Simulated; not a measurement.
The system is LaAg.

```
La Ag
1.0
     3.76000    0.00000    0.00000
     0.00000    3.76000    0.00000
     0.00000    0.00000    3.76000
La Ag
1 1
Direct
  0.50000 0.50000 0.50000
  0.00000 0.00000 0.00000
```

* Program: an electronic-structure code
* Task: relaxation of cell and atoms
* Functional: RPBE
* Potentials or basis: built-in PAW
* Cutoff: 420 eV (not typed: the program's choice for these potentials)
* k mesh: 7 × 7 × 7
* Occupations: fermi-dirac, width 0.05 eV
* Spin: no spin polarisation

At the start: volume 26.58 Å³/atom.

Question: How do energy, volume and symmetry change on relaxing?

Answer: It ends after 5 steps and the volume is 29.27 Å³/atom (+10.1 %); space group Pm-3m (No. 221, to 0.05 Å).

Step by step:
| step | energy change (eV) | largest force (eV/Å) | volume (Å³) |
| --- | --- | --- | --- |
| 1 | 0.0000 | 0.0000 | 53.16 |
| 2 | -0.0753 | 0.0000 | 59.92 |
| 3 | -0.0797 | 0.0000 | 58.74 |
| 4 | -0.0799 | 0.0000 | 58.55 |
| 5 | -0.0806 | 0.0000 | 58.55 |

Final structure:
```cif
data_structure
_symmetry_space_group_name_H-M 'P 1'
_symmetry_Int_Tables_number 1
_cell_length_a 3.8830
_cell_length_b 3.8830
_cell_length_c 3.8830
_cell_angle_alpha 90.000
_cell_angle_beta 90.000
_cell_angle_gamma 90.000
_cell_volume 58.55
loop_
_atom_site_label
_atom_site_type_symbol
_atom_site_fract_x
_atom_site_fract_y
_atom_site_fract_z
_atom_site_occupancy
La1 La 0.50000 0.50000 0.50000 1
Ag1 Ag 0.00000 0.00000 0.00000 1
```

Caveat: the plane-wave basis is chosen anew once the cell has moved, so the energies of steps on either side of that aren't comparable; the PAW data sets come from PBE, with cores solved anew for the run's functional, which leaves a small shift of forces and pressure.

The RPBE cell relaxation behind this (2 atoms in its input) needed 3.7 s of wall time on 2 threads of Arm Neoverse V2, with a peak memory of 0.34 GiB. The command was `dft run input.yaml --threads 2 --pin off --max-ram 5632MiB --backend cpu --events-out ev --progress --plain --runs-dir out`. The host was shared, so the time is rough. The program was a development build.
